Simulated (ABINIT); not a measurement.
# CeO (Fm-3m) in ABINIT: relaxation of cell and atoms with revPBE

Aim: the relaxation of cell and atoms of CeO with revPBE.

Program: ABINIT 10.8.3 (patched build). These are calculated values, not measurements. Logs are shortened: lines on timing, memory, paths and dates and some standing lists are left out, and cuts for length are marked. The log counts tension as positive stress, the text compression.

### 1 The structure

Symmetry: Fm-3m, No. 225, cubic system. The conventional cell has a = 4.966 Å, b = 4.966 Å, c = 4.966 Å, α = 90.00°, β = 90.00°, γ = 90.00°. Ce (site symmetry m-3m) is surrounded by 6 O at 2.48 Å. O (site symmetry m-3m) is surrounded by 6 Ce at 2.48 Å.

The cell comes from a database or a generator and needn't be the stable form of this composition.

### 2 Relaxation of cell and atoms, revPBE, collinear spin, ferromagnetic start

The input, run.abi:

```
# Pseudopotentials
pp_dirpath "./"
pseudos "Ce.GGA_PBE-JTH.xml, O.GGA_PBE-JTH.xml"

# Structure
acell 3*1.0
rprim
     0.0000000000     4.6924572545     4.6924572545
     4.6924572545     0.0000000000     4.6924572545
     4.6924572545     4.6924572545     0.0000000000
ntypat 2
znucl 58 8
natom 2
typat 1 2
chkprim 0
chksymtnons 0
tolsym 1.0e-6
xred
            0.0            0.0            0.0
            1/2            1/2            1/2

# Plane-wave basis
ecut 23.0
pawecutdg 45.0
pawxcdev 0
ecutsm 0.5

# k points
kptopt 1
ngkpt 7 7 7
nshiftk 1
shiftk 0.0 0.0 0.0

# Exchange and correlation
ixc 14

# Bands and occupations
nband 17
occopt 3
tsmear 0.05 eV

# Spin
nsppol 2
spinat
     0.0000000000     0.0000000000     1.0000000000
     0.0000000000     0.0000000000     0.0000000000

# SCF cycle
nstep 80
tolvrs 1.0e-10

# Output
iomode 3
prteig 0
prtebands 0
prtwf 0
prtden 0

# Relaxation
ionmov 2
optcell 2
ntime 50
tolmxf 2.0e-5
dilatmx 1.08
```

Potentials or basis: JTH PAW PBE v2.0.

Started as:

```
abinit run.abi > log 2>&1
```

run.abo:

```text
.Version 10.8.3 of ABINIT
 Symmetries : space group Fm -3 m (#225); Bravais cF (face-center cubic)
================================================================================
 Values of the parameters that define the memory need of the present run
     intxc =       0    ionmov =       2      iscf =      17    lmnmax =      32
     lnmax =       8     mgfft =      32  mpssoang =       4    mqgrid =    3001
     natom =       2  nloc_mem =       2    nspden =       2   nspinor =       1
    nsppol =       2      nsym =      48    n1xccc =       1    ntypat =       2
    occopt =       3   xclevel =       2
       mpw =        1383          nfft =       32768          nkpt =          20
 PAW method is used; the additional fine FFT grid is defined by:
   mgfftf=        45    nfftf =     91125
================================================================================
================================================================================

--------------------------------------------------------------------------------
------------- Echo of variables that govern the present computation ------------
--------------------------------------------------------------------------------
 -outvars: echo values of preprocessed input variables --------
            acell      1.0000000000E+00  1.0000000000E+00  1.0000000000E+00 Bohr
              amu      1.40115000E+02  1.59994000E+01
          chkprim           0
      chksymtnons           0
          dilatmx      1.08000000E+00
             ecut      2.30000000E+01 Hartree
           ecutsm      5.00000000E-01 Hartree
           ionmov           2
              ixc          14
         kptrlatt        7    0    0      0    7    0      0    0    7
          kptrlen      4.64529568E+01
            natom           2
            nband          17
            ngfft          32      32      32
          ngfftdg          45      45      45
             nkpt          20
           nspden           2
           nsppol           2
            nstep          80
             nsym          48
            ntime          50
           ntypat           2
           occopt           3
          optcell           2
        pawecutdg      4.50000000E+01 Hartree
         pawxcdev           0
           prtden           0
        prtebands           0
           prteig           0
            prtwf           0
            rprim      0.0000000000E+00  4.6924572545E+00  4.6924572545E+00
                       4.6924572545E+00  0.0000000000E+00  4.6924572545E+00
                       4.6924572545E+00  4.6924572545E+00  0.0000000000E+00
          spgroup         225
           spinat      0.0000000000E+00  0.0000000000E+00  1.0000000000E+00
[... 669 lines left out ...]

 cartesian forces (eV/Angstrom) at end:
    1     -0.00000000000000    -0.00000000000000    -0.00000000000000
    2     -0.00000000000000    -0.00000000000000    -0.00000000000000
 frms,max,avg= 0.0000000E+00 0.0000000E+00   0.000E+00  0.000E+00  0.000E+00 e/A
 length scales=  6.730040238089  6.730040238089  6.730040238089 bohr
              =  3.561383920041  3.561383920041  3.561383920041 angstroms
 Fermi (or HOMO) energy (hartree) =   0.43264   Average Vxc (hartree)=  -0.42104
 Magnetization (Bohr magneton)=  2.90548314E-08
 Total spin up =  9.00000001E+00   Total spin down =  8.99999999E+00
 Eigenvalues (hartree) for nkpt=  20  k points, SPIN UP:
 kpt#   1, nband= 17, wtk=  0.00292, kpt=  0.0000  0.0000  0.0000 (reduced coord)
  -0.85537   -0.28114   -0.19039   -0.19039   -0.19039    0.26214    0.26214    0.26214
   0.42445    0.46078    0.46078    0.46078    0.46800    0.46826    0.46826    0.46826
   0.47113
      occupation numbers for kpt#   1
   1.00000    1.00000    1.00000    1.00000    1.00000    1.00000    1.00000    1.00000
   0.98855    0.00000    0.00000    0.00000    0.00000    0.00000    0.00000    0.00000
   0.00000
 prteigrs : prtvol=0 or 1, do not print more k-points.

 Eigenvalues (hartree) for nkpt=  20  k points, SPIN DOWN:
 kpt#   1, nband= 17, wtk=  0.00292, kpt=  0.0000  0.0000  0.0000 (reduced coord)
  -0.85537   -0.28114   -0.19039   -0.19039   -0.19039    0.26214    0.26214    0.26214
   0.42445    0.46078    0.46078    0.46078    0.46734    0.46826    0.46826    0.46826
   0.47113
      occupation numbers for kpt#   1
   1.00000    1.00000    1.00000    1.00000    1.00000    1.00000    1.00000    1.00000
   0.98855    0.00000    0.00000    0.00000    0.00000    0.00000    0.00000    0.00000
   0.00000
 prteigrs : prtvol=0 or 1, do not print more k-points.

--- !EnergyTerms
iteration_state     : {dtset: 1, itime: 5, icycle: 1, }
comment             : Components of total free energy in Hartree
kinetic             :  1.74812958871360E+01
hartree             :  7.74907694632162E+00
xc                  : -9.24515849309032E+00
Ewald energy        : -5.15983507269085E+01
psp_core            :  2.70759998320989E+00
local_psp           : -3.22056845570890E+01
PAW spherical_terms :  9.63261870386233E+00
internal            : -5.54786022565580E+01
'-kT*entropy'       : -8.38678454805924E-04
total_energy        : -5.54794409350128E+01
total_energy_eV     : -1.50967249599372E+03
...

--- !EnergyTermsDC
iteration_state     : {dtset: 1, itime: 5, icycle: 1, }
comment             : '"Double-counting" decomposition of free energy'
band_energy         : -1.27558973661598E+00
Ewald energy        : -5.15983507269085E+01
psp_core            :  2.70759998320989E+00
xc_dc               : -5.66938728007673E+00
PAW spherical_terms :  3.57125375530861E-01
internal            : -5.54786023848605E+01
'-kT*entropy'       : -8.38678454805924E-04
total_energy_dc     : -5.54794410633153E+01
total_energy_dc_eV  : -1.50967249948501E+03
...

--- !EnergyTermsWithPAWCore
iteration_state     : {dtset: 1, itime: 5, icycle: 1, }
comment             : 'Components of total free energy, including PAW core contributions'
Total energy        : -8.93636261272849E+03
Total energy DC     : -8.93636261285679E+03
Total energy (eV)   : -2.43170814689099E+05
Total energy DC (eV): -2.43170814692590E+05
...

 Cartesian components of stress tensor (hartree/bohr^3)
  sigma(1 1)= -4.47408983E-09  sigma(3 2)=  0.00000000E+00
  sigma(2 2)= -4.47408984E-09  sigma(3 1)=  0.00000000E+00
  sigma(3 3)= -4.47408984E-09  sigma(2 1)=  0.00000000E+00

-Cartesian components of stress tensor (GPa)         [Pressure=  1.3163E-04 GPa]
- sigma(1 1)= -1.31632267E-04  sigma(3 2)=  0.00000000E+00
- sigma(2 2)= -1.31632268E-04  sigma(3 1)=  0.00000000E+00
- sigma(3 3)= -1.31632268E-04  sigma(2 1)=  0.00000000E+00

== END DATASET(S) ==============================================================
================================================================================

 -outvars: echo values of variables after computation  --------
            acell      6.7300402381E+00  6.7300402381E+00  6.7300402381E+00 Bohr
           etotal     -5.5479441063E+01
            fcart     -0.0000000000E+00 -0.0000000000E+00 -0.0000000000E+00
                      -0.0000000000E+00 -0.0000000000E+00 -0.0000000000E+00
            rprim      0.0000000000E+00  7.0710678119E-01  7.0710678119E-01
                       7.0710678119E-01  0.0000000000E+00  7.0710678119E-01
                       7.0710678119E-01  7.0710678119E-01  0.0000000000E+00
           strten     -4.4740898295E-09 -4.4740898382E-09 -4.4740898399E-09
                       0.0000000000E+00  0.0000000000E+00  0.0000000000E+00
           xangst      0.0000000000E+00  0.0000000000E+00  0.0000000000E+00
                       2.5182787203E+00  2.5182787203E+00  2.5182787203E+00
             xred      0.0000000000E+00  0.0000000000E+00  0.0000000000E+00
                       5.0000000000E-01  5.0000000000E-01  5.0000000000E-01
 Calculation completed.
```

Run time: 5 min. Hardware: 1 thread of Arm Neoverse V1, shared host; peak memory 0.19 GiB.

Results:

```yaml
Free_energy: -1509.6725 eV
Relaxed_volume: 15.97 Å³/atom
Relaxed_cell: a = 3.561 Å, b = 3.561 Å, c = 3.561 Å, α = 60.00°, β = 60.00°, γ = 60.00°
Space_group_after_relaxing_to_0.05_Å: Fm-3m (No. 225)
Energy_gained_by_relaxing: 12.5 meV/atom
Ionic_steps: 5
Pressure_after_relaxing: 0.0 GPa
Band_gap_on_the_k_mesh: none (metal or under the smearing width)
Net_moment: 0.00 μB per cell
```

Step by step:
```
step  energy change (eV)  largest force (eV/Å)  pressure (GPa)  volume (Å³)
   1              0.0000                0.0000            6.34        30.62
   2             -0.0178                0.0000            3.28        31.22
   3             -0.0251                0.0000            0.18        31.90
   4             -0.0251                0.0000            0.01        31.94
   5             -0.0251                0.0000            0.00        31.94
```

Final structure:
```
Ce O
1.0
     0.00000    2.51828    2.51828
     2.51828    0.00000    2.51828
     2.51828    2.51828    0.00000
Ce O
1 1
Cartesian
  0.0000 0.0000 0.0000
  2.5183 2.5183 2.5183
```

Caveat: the magnetic or orbital state may not be the lowest; small starting moments can end in a higher magnetic state in this program; the PAW data sets were made with another functional, which shifts forces and pressure a little; spin-orbit coupling is left out, which moves the levels of the heavy elements; without U or exact exchange the f levels are misplaced, which can close gaps and shift moments and volumes. The state reached can hang on the start; a lower one may exist.
